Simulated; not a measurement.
TiPt, DFT, PBEsol, PAW with the program's default frozen-core files, scalar-relativistic, run on 1 thread of Arm Neoverse V2 on a shared host.

The cell comes from COD entry 1523470, which wasn't checked; take it as a given geometry. The listed cell was then made from it by scaling, straining or moving an atom.

Command: `dft run input.yaml --threads 1 --pin off --max-ram 3072MiB --backend cpu --events-out ev --progress --plain --runs-dir out`

```yaml
crystal:
  lattice:
    - [3.192, -0.01596, -0.01596]
    - [-0.01596, 3.192, -0.01596]
    - [-0.01596, -0.01596, 3.192]
  atoms:
    - { symbol: Ti, position: [0.5, 0.5, 0.5] }
    - { symbol: Pt, position: [0.0, 0.0, 0.0] }
kpoints:
  mp_grid: { grid: [10, 10, 10] }
scf:
  occupations: { method: fermi_dirac, width: 0.05 }
hamiltonian:
  xc: pbesol
  pseudopotentials: { kind: paw }
output:
  forces: true
  stress: true
  eigenvalues: true
  efg: { contact_densities: true }
  write_density: true
  write_potential: true
  elf: true
  volumetric_format: npy
```

(1) How large is the problem that the program sets up?

(2) About how long does it take, and how much memory does it use?

(3) And the same cell and mesh by crystal-made all-electron datasets, asked for forces, stress, eigenvalues, efg, on the same hardware?

Answers

(1) 116 irreducible k-points, 619 plane waves at Γ, 19 bands.

(2) 6.3 s of wall time for 6 SCF iterations, with a peak of 0.42 GiB. Times on shared machines scatter by tens of per cent.

(3) 12 s, peak memory 0.55 GiB.
